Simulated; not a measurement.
Runs of the program on YbP. The structure is cubic, space group Fm-3m (No. 225). Conventional cell: a = 5.551 Å, b = 5.551 Å, c = 5.551 Å, α = 90.00°, β = 90.00°, γ = 90.00°. Around Yb (site symmetry m-3m) lie 6 P at 2.78 Å. P (site symmetry m-3m) is surrounded by 6 Yb at 2.78 Å.

```tsv
task	level	spin	cell	k mesh	smearing	points for each segment of the path	q mesh	mesh quality	gap on the mesh (eV)	pressure (GPa)	moment (μB)	relaxed volume (Å³/atom)
relaxation of cell and atoms	PBE0	collinear, ferromagnetic start	relaxed	4 × 4 × 4	fermi-dirac 0.05 eV	-	-	coarse	none	0.0	0.16	22.98
band structure	RPBE	collinear, ferromagnetic start	as given	8 × 8 × 8	fermi-dirac 0.05 eV	14	-	not flagged	none	(b)	0.01	-
single point	PBE	collinear, ferromagnetic start	as given	8 × 8 × 8	gaussian 0.05 eV	-	-	not flagged	none	2.4	0.21	-
band structure	PBEsol	collinear, ferromagnetic start	as given	8 × 8 × 8	fermi-dirac 0.05 eV	14	-	not flagged	none	-1.3	0.00	-
relaxation of cell and atoms	RPBE	collinear, ferromagnetic start	relaxed	8 × 8 × 8	fermi-dirac 0.05 eV	-	-	not flagged	-	0.0	0.00	(a)
phonons	PBE	collinear, ferromagnetic start	as given	6 × 6 × 6	fermi-dirac 0.05 eV	8	2 × 2 × 2	not flagged	none	-	0.00	-
band structure	PBEsol	non-collinear, ferromagnetic start, SOC	as given	6 × 6 × 6	fermi-dirac 0.05 eV	14	-	not flagged	none	-1.7	0.00	-
relaxation of cell and atoms	BLYP+D3(BJ)	collinear, ferromagnetic start	relaxed	8 × 8 × 8	fermi-dirac 0.05 eV	-	-	not flagged	-	0.0	0.00	21.10
```

Alike in all rows: potentials or basis built-in PAW; cutoff (eV) 420.

**Question.** Estimate the missing entries.

**Answer.** (a) 22.97; (b) 5.0.

Caveats: some runs use coarse meshes; spin-orbit coupling is left out, which moves the levels of the heavy elements (some runs); without U or exact exchange the f levels are misplaced, which can close gaps and shift moments and volumes (some runs); the PAW data sets come from PBE, with cores solved anew for the run's functional, which leaves a small shift of forces and pressure (some runs); the starting moments weren't kept (some runs); the plane-wave basis is chosen anew once the cell has moved, so the energies of steps on either side of that aren't comparable (some runs); the magnetic or orbital state may not be the lowest (some runs); some levels weren't fully converged (some runs).

A k mesh can miss the band edges, and rows without SOC leave out spin-orbit coupling on Yb.

A gap of «none» marks a metal or a gap under the smearing width.

Timing: 8 timed runs behind this took 3.4 s to 3.1 min of wall time each (median 12 s), on 2 threads of various Arm Neoverse processors. For example: PBE single point, 3.4 s; PBEsol band structure, 6.2 s; BLYP+D3(BJ) cell relaxation, 8.4 s; RPBE cell relaxation, 16 s; PBEsol band structure with spin-orbit coupling, 57 s; PBE0 cell relaxation, 3.1 min. Launch command: `dft run input.yaml --threads 2 --pin off --max-ram 5632MiB --backend cpu --events-out ev --progress --plain --runs-dir out`. The times give a sense of scale, and aren't a controlled comparison. The hosts were shared with other jobs. The program was a development build.
